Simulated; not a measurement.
Compressing Li$_{3}$BrO: a fit and a missing row

Li$_{3}$BrO, Pm-3m, a = 3.953 Å. The structure is a COD entry; whether it is the stable form wasn't checked. The program: r2SCAN, PAW, 500 eV, Γ-centred 6×6×6 mesh on 5 atoms, Gaussian smearing 0.02 eV; no spin polarisation. Symmetry fixes shape and atoms, so the cell is only scaled; pressure is positive in compression.

```tsv
V (Å³/atom)	P (GPa)
11.611	3.74
11.982	?
12.353	0.00
12.723	-1.48
13.094	-2.75
```

Problem. Take V0 = 12.353 Å³/atom, fit the third-order Birch–Murnaghan form to the other rows, and predict the missing pressure.

Solution. With the Eulerian strain f = ½[(V0/V)^(2/3) − 1] and y = P/[3f(1 + 2f)^(5/2)], the form is the line y = B0 + 1.5 B0 (B0′ − 4) f. Rows (f, y): 0.02108, 53.3; -0.00974, 53.2; -0.01905, 53.0. Means f = -0.002570, y = 53.167; Σ(Δf)² = 0.0008823, ΣΔfΔy = 0.005661; the slope is their ratio. y = 53.18 + 6.416 f GPa, so B0 = 53.2 GPa and B0′ = 4 + 2 × (6.416)/(3 × 53.18) = 4.08. At V = 11.982, f = 0.01027, y = 53.25 and P = 1.73 GPa. The run gave 1.73 GPa, the same to the digits shown.

Wall time of the runs with 5 atoms in the input, where recorded: r2SCAN single point (4 runs), 3.6 to 3.9 s each; r2SCAN cell relaxation, 18 s. They ran on one thread (processor not recorded). The times give a sense of scale, and aren't a controlled comparison. The program was a development build.
